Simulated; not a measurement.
# MgAlB4 (P6/mmm): equation of state with a fit

Where is the equilibrium volume of MgAlB4 (P6/mmm), and how stiff is it? The task is an equation of state with a fit, for MgAlB4 (P6/mmm).

Program: an electronic-structure code through its Python package. Level of theory: DFT PBEsol, plane waves, PAW. These are calculated values, not measurements.

## Step 1: Starting point

The structure is hexagonal, space group P6/mmm (No. 191). Conventional cell: a = 3.027 Å, b = 3.027 Å, c = 6.722 Å, α = 90.00°, β = 90.00°, γ = 120.00°. Around Mg (site symmetry 6/mmm) lie 12 B at 2.50 Å. Al (site symmetry 6/mmm) has 12 B at 2.35 Å as nearest neighbours. Around B (site symmetry 3m) lie 3 B at 1.75 Å and 3 Al at 2.35 Å and 3 Mg at 2.50 Å.

The script holds or builds the structure itself.

## Step 2: The code

eos.py reads:

```python
"""Energy against volume for MgAlB4, with a fit."""

import dft as az
import numpy as np

VECTORS = np.array([
    [3.02732, 0.0, 0.0],
    [-1.51366, 2.62174, 0.0],
    [0.0, 0.0, 6.72194],
])
SITES = [
    ("Mg", (0.0, 0.0, 0.5)),
    ("Al", (0.0, 0.0, 0.0)),
    ("B", (2 / 3, 1 / 3, 0.23369)),
    ("B", (1 / 3, 2 / 3, 0.76631)),
    ("B", (1 / 3, 2 / 3, 0.23369)),
    ("B", (2 / 3, 1 / 3, 0.76631)),
]


def build(cell):
    crystal = az.Crystal(lattice=az.Lattice.of(cell))
    for symbol, position in SITES:
        crystal = crystal.atom(symbol, position)
    return crystal


def main() -> None:
    # uniform scaling of the cell
    volumes, energies, pressures = [], [], []
    for scale in np.linspace(0.9, 1.1, 9):
        cell = VECTORS * scale ** (1 / 3)
        calc = (
            build(cell).calculation()
            .functional(az.Functional.PBESOL)
            .occupations("Fermi-Dirac", width=0.15)
            .basis(21 * az.Ha)
            .kpoints(9, 9, 4)
            .stress()
        )
        data = calc.run().report
        volumes.append(abs(np.linalg.det(cell)) / len(SITES))
        energies.append(data["free_energy_ev"] / len(SITES))
        pressures.append(np.trace(data["stress_gpa"]) / 3)
        print(f"V = {volumes[-1]:8.4f} A^3/atom  F = {energies[-1]:.5f} eV/atom  P = {pressures[-1]:8.3f} GPa")

    # third-order Birch-Murnaghan: a cubic in V^(-2/3)
    x = np.array(volumes) ** (-2 / 3)
    poly = np.polynomial.Polynomial.fit(x, energies, 3).convert()
    roots = poly.deriv().roots()
    x0 = min((r.real for r in roots if abs(r.imag) < 1e-9 and poly.deriv(2)(r.real) > 0), key=lambda r: abs(r - x.mean()))
    v0 = x0 ** -1.5
    b0 = 4 / 9 * poly.deriv(2)(x0) * v0 ** (-7 / 3) * 160.21766
    b1 = 4 + 2 / 3 * x0 * poly.deriv(3)(x0) / poly.deriv(2)(x0)
    print(f"V0 = {v0:.4f} A^3/atom, B0 = {b0:.1f} GPa, dB/dP = {b1:.2f}")


if __name__ == "__main__":
    main()
```

## Step 3: What the engine is handed

The package turns the script's settings into the engine's input (first run):

```yaml
crystal:
  lattice:
    - [2.922845323804315, 0.0, 0.0]
    - [-1.4614226619021575, 2.5312621391959635, 0.0]
    - [0.0, 0.0, 6.489961713955966]
  atoms:
    - { symbol: Mg, position: [0.0, 0.0, 0.5] }
    - { symbol: Al, position: [0.0, 0.0, 0.0] }
    - { symbol: B, position: [0.6666666666666666, 0.3333333333333333, 0.23369] }
    - { symbol: B, position: [0.3333333333333333, 0.6666666666666666, 0.76631] }
    - { symbol: B, position: [0.3333333333333333, 0.6666666666666666, 0.23369] }
    - { symbol: B, position: [0.6666666666666666, 0.3333333333333333, 0.76631] }
basis:
  ecutwfc: 571.4391111657479
kpoints:
  mp_grid:
    grid: [9, 9, 4]
hamiltonian:
  xc: pbesol
scf:
  occupations:
    method: fermi_dirac
    width: 0.15
output:
  stress: true
```

## Step 4: Launch

Launch:

```
$ python eos.py
```

What it wrote:

```text
DeckWarning: crystal.lattice, of which some number shows no typed digit to judge by, misses the space group found at crystal.symmetry.tolerance 1.0e-5 by more than rounding, which is why this is a warning: the operation that it misses by the most changes a [...]
V =   8.0027 A^3/atom  F = -507.98747 eV/atom  P =   22.974 GPa
V =   8.2249 A^3/atom  F = -508.01452 eV/atom  P =   16.147 GPa
V =   8.4472 A^3/atom  F = -508.03263 eV/atom  P =   10.084 GPa
V =   8.6695 A^3/atom  F = -508.04281 eV/atom  P =    4.694 GPa
V =   8.8918 A^3/atom  F = -508.04593 eV/atom  P =   -0.099 GPa
V =   9.1141 A^3/atom  F = -508.04278 eV/atom  P =   -4.365 GPa
V =   9.3364 A^3/atom  F = -508.03403 eV/atom  P =   -8.162 GPa
V =   9.5587 A^3/atom  F = -508.02032 eV/atom  P =  -11.540 GPa
V =   9.7810 A^3/atom  F = -508.00218 eV/atom  P =  -14.546 GPa
V0 = 8.8870 A^3/atom, B0 = 181.1 GPa, dB/dP = 3.66
```

(Warnings from the package without file and line, shortened, repeats left out.)

Wall time 26 s (1 thread of Arm Neoverse V1, shared host); peak memory 0.42 GiB.

## Step 5: What changed from run to run

The engine's inputs for some of the other runs:

Run 4, against run 1:

```diff
@@ -3,3 +3,3 @@
-    - [2.922845323804315, 0.0, 0.0]
-    - [-1.4614226619021575, 2.5312621391959635, 0.0]
-    - [0.0, 0.0, 6.489961713955966]
+    - [3.0018791333345813, 0.0, 0.0]
+    - [-1.5009395666672907, 2.5997075297717473, 0.0]
+    - [0.0, 0.0, 6.665450438515603]
```

Run 5, against run 1:

```diff
@@ -3,3 +3,3 @@
-    - [2.922845323804315, 0.0, 0.0]
-    - [-1.4614226619021575, 2.5312621391959635, 0.0]
-    - [0.0, 0.0, 6.489961713955966]
+    - [3.02732, 0.0, 0.0]
+    - [-1.51366, 2.62174, 0.0]
+    - [0.0, 0.0, 6.72194]
```

Run 9, against run 1:

```diff
@@ -3,3 +3,3 @@
-    - [2.922845323804315, 0.0, 0.0]
-    - [-1.4614226619021575, 2.5312621391959635, 0.0]
-    - [0.0, 0.0, 6.489961713955966]
+    - [3.1250422391233696, 0.0, 0.0]
+    - [-1.5625211195616848, 2.7063700698965762, 0.0]
+    - [0.0, 0.0, 6.938924999290773]
```

## Step 6: What each run gave

The 9 runs, in the order started:

| run | volume (Å³/atom) | energy from run 5 (meV/atom) | pressure (GPa) | SCF cycles | CPU time (s) |
| --- | --- | --- | --- | --- | --- |
| 1 | 8.003 | 58.46 | 22.97 | 7 | 2.5 |
| 2 | 8.225 | 31.41 | 16.15 | 6 | 2.4 |
| 3 | 8.447 | 13.30 | 10.08 | 6 | 2.5 |
| 4 | 8.670 | 3.12 | 4.69 | 6 | 2.5 |
| 5 | 8.892 | 0.00 | -0.10 | 6 | 2.6 |
| 6 | 9.114 | 3.15 | -4.37 | 6 | 2.7 |
| 7 | 9.336 | 11.90 | -8.16 | 7 | 2.8 |
| 8 | 9.559 | 25.61 | -11.54 | 6 | 2.9 |
| 9 | 9.781 | 43.75 | -14.55 | 6 | 3 |

Energies are free energies F = E - TS of the smeared occupations. 

## Step 7: Summary of results

| quantity | value |
| --- | --- |
| runs compared | 9 |
| range of energy | 58.46 meV/atom |
| lowest point, volume (Å³/atom) | 8.892 |
| equilibrium volume (fit) | 8.89 Å³/atom |
| bulk modulus (fit) | 181 GPa |

A third-order Birch-Murnaghan fit through the 9 points has its minimum at 8.89 Å³ an atom, 0.1 % below the typed cell, with a bulk modulus of 181 GPa and dB/dP = 3.7. From that minimum the energy rises by 58.5 meV an atom on the compressed side and 43.7 meV on the expanded side. What to keep in mind:
- Shape and fractional positions are held along the curve, so the bulk modulus is an upper value where they are free to relax.
- For a metal this k-point mesh is coarse: on a finer one energies can move by several to tens of meV an atom and pressures by half a GPa or more, differences at one mesh by less.
- Pressure is positive in compression.
- This cell is a computed structure, which may not be the phase found in nature.
